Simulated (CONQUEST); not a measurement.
ZnSe (Stilleite):

```
Se Zn
1.0
     4.00760    0.00000    0.00000
     0.00000    4.00760    0.00000
     0.00000    0.00000    5.66760
Se Zn
2 2
Direct
  0.00000 0.50000 0.25000
  0.50000 0.00000 0.75000
  0.00000 0.00000 0.00000
  0.50000 0.50000 0.50000
```

| Property | Result |
| --- | --- |
| Program | CONQUEST 1.3 |
| Task | single point |
| Functional | PBE |
| Potentials or basis | PseudoDojo NC PBE, DZP, grid cutoff 120 Ha |
| k mesh | 7 × 7 × 5 |
| Occupations | fermi-dirac, width 0.05 eV |
| Spin | no spin polarisation |

On this cell: pressure 4.3 GPa; largest force zero by symmetry; band gap on the k mesh 1.49 eV.

The same run follows on a disturbed copy (atoms moved at random, drawn with an rms of 0.05 Å):

```
Se Zn
1.0
     4.00760    0.00000    0.00000
     0.00000    4.00760    0.00000
     0.00000    0.00000    5.66760
Se Zn
2 2
Direct
  0.49962 0.99841 0.75082
  0.99962 0.49841 0.25082
  0.49894 0.49972 0.49108
  0.99894 0.99972 0.99108
```

Problem. What changes?

Solution. The energy moves by +5.1 meV/atom; pressure 4.4 GPa; largest force 0.353 eV/Å; band gap on the k mesh 1.43 eV.

Forces on the atoms (eV/Å):
```
Se  -0.018  0.037 -0.341
Se  -0.018  0.037 -0.341
Zn   0.044 -0.021  0.350
Zn   0.044 -0.021  0.350
```

The forces don't sum to zero, so they hold noise of the program's grid.

Caveats: the box holds several primitive cells, so bands are folded and the points are those of the box's own zone; the basis of atomic orbitals isn't converged, which shifts pressures, moduli and gaps; the run breaks the cell's symmetry a little (some runs).

Of two timed runs behind this (PBE single point), the shorter took 41 s of wall time and the longer 42 s, on one thread of Intel Xeon Platinum 8488C (Sapphire Rapids). Launch command: `Conquest`. The hosts were shared with other jobs, which can slow a run.
